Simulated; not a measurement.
27Al fingerprints of the forms of MgAl2S4

Computed with an electronic-structure code: DFT, PBE, plane waves and PAW, scalar-relativistic, 420 eV cutoff. Q(27Al) = 146.6 mb, I = 5/2. The cells come from the Materials Project (computed, not necessarily observed phases), with the atoms as given. Forces reach 0.2 eV/Å in them. Spin–orbit coupling is left out.

Task: Rank the structures by their largest 27Al |C_Q|, smallest first.
A.
MgAl2S4
```cif
data_MgAl2S4
_symmetry_space_group_name_H-M 'Fd-3m:1'
_symmetry_Int_Tables_number 227
_cell_length_a 10.1767
_cell_length_b 10.1767
_cell_length_c 10.1767
_cell_angle_alpha 90.000
_cell_angle_beta 90.000
_cell_angle_gamma 90.000
loop_
_atom_site_label
_atom_site_type_symbol
_atom_site_symmetry_multiplicity
_atom_site_Wyckoff_symbol
_atom_site_fract_x
_atom_site_fract_y
_atom_site_fract_z
Mg Mg 8 a 0.7500 0.7500 0.2500
Al Al 16 d 0.3750 0.1250 0.8750
S S 32 e 0.6131 0.8869 0.1131
```
B.
MgAl2S4
Space group Pnma (No. 62); a = 12.5484, b = 7.2318, c = 5.9173 Å.

| site | Wyckoff | site symmetry | x | y | z |
| --- | --- | --- | --- | --- | --- |
| Mg | 4c | .m. | 0.7354 | 0.7500 | 0.0020 |
| Al5 | 4c | .m. | 0.9151 | 0.7500 | 0.5906 |
| Al9 | 4a | -1 | 0.0000 | 0.0000 | 0.0000 |
| S13 | 4c | .m. | 0.9161 | 0.7500 | 0.2140 |
| S17 | 4c | .m. | 0.5739 | 0.7500 | 0.7286 |
| S21 | 8d | 1 | 0.8422 | 0.9952 | 0.7606 |

Result: A (1.07 MHz), B (3.30 MHz).

Of two timed runs behind this (inputs of 14 to 28 atoms), the shorter took 9 s of wall time and the longer 74 s, on one thread of Intel Xeon 6975P-C (Granite Rapids) or Intel Xeon Platinum 8488C (Sapphire Rapids). Launch command: `dft run input.yaml --threads 1 --pin off --max-ram 2560MiB --backend cpu --events-out ev --progress --plain --runs-dir out`. The hosts were shared with other jobs. The program was a development build.
